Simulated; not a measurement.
**YCl₃: 35Cl nuclear quadrupole resonance**

Cell: a structure deposited in the COD, atoms as given.

Space group C2/m (No. 12); a = 6.9200, b = 11.9400, c = 6.4400 Å, β = 111.00°.

| site | Wyckoff | site symmetry | x | y | z |
| --- | --- | --- | --- | --- | --- |
| Y | 4g | 2 | 0.5000 | 0.6660 | 0.0000 |
| Cl3 | 4i | m | 0.2110 | 0.0000 | 0.2470 |
| Cl5 | 8j | 1 | 0.2290 | 0.1790 | 0.7600 |

One atom of each set is listed; the run and its k-mesh use a cell of 8 atoms with edges of 6.90, 6.90, 6.44 Å.

All values are calculated (DFT, PBE, plane waves and PAW, scalar-relativistic, 420 eV cutoff, Γ-centred 6×6×6 k-points, Fermi–Dirac smearing 0.01 eV), not measured.

35Cl: I = 3/2, Q = -81.12 mb (year-2017 value). Static lattice, zero field.

(1) Predict the zero-field 35Cl lines of each site.

(2) And for 37Cl (I = 3/2, Q = -63.93 mb) on Cl3?

## Answers

(1) For I = 3/2 there is one line, ν = (|C_Q|/2)(1 + η²/3)^½.

| site | atoms | V_zz (10²¹ V/m²) | C_Q (MHz) | η | line frequencies (MHz) |
| --- | --- | --- | --- | --- | --- |
| Cl3 | 2 | -4.65 | 9.11 | 0.56 | 4.79 |
| Cl5 | 4 | -3.74 | 7.34 | 0.74 | 3.99 |

(2) C_Q scales with Q to 7.18 MHz, with lines at 3.77 MHz.

At Cl3 and Cl5 V_zz stands upright on the plane of its two bonds (within 3°) in each case.

The largest force is 0.4 eV/Å, so the atoms aren't at the calculated equilibrium and relaxing them would move these values. Without spin–orbit coupling (the program notes it for Y) the gradients can shift by some per cent, and by up to a factor of two, as the program warns.

Hardware: 1 thread of Arm Neoverse V2 (aarch64; 8 cores open to the job, memory cap 3.0 GiB, no GPU), a shared host with a load of 0.6 a core. Wall time 40 s, CPU time 40 s, peak memory 0.76 GiB.
